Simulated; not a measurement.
Here is a calculation.

input.yaml

```yaml
crystal:
  lattice:
    - [3.115202, 0.0, 0.0]
    - [0.0, 3.115202, 0.0]
    - [0.0, 0.0, 3.115202]
  atoms:
    - { symbol: Rh, position: [0.0, 0.0, 0.0] }
    - { symbol: Ti, position: [0.5, 0.5, 0.5] }
hamiltonian:
  xc: pbe
  pseudopotentials: { kind: paw }
kpoints:
  mp_grid: { grid: [9, 9, 9] }
scf:
  occupations: { method: gaussian, width: 0.026 }
output:
  forces: true
  stress: true
  eigenvalues: true
```

Potentials or basis: built-in PAW.

Run with:

```console
$ dft run input.yaml --threads 2 --pin off --max-ram 5632MiB --backend cpu --events-out ev --progress --plain --runs-dir out
```

Q: What does it give for the band gap on the k mesh?

A: None (metal or under the smearing width).

Q: Estimate the pressure.

A: -0.9 GPa.

The PBE single point behind this (2 atoms in its input) took 0.59 s (wall time) on 2 threads of Intel Xeon Platinum 8488C (Sapphire Rapids), with a peak memory of 0.31 GiB. The host was shared, so the time is rough. The program was a development build.
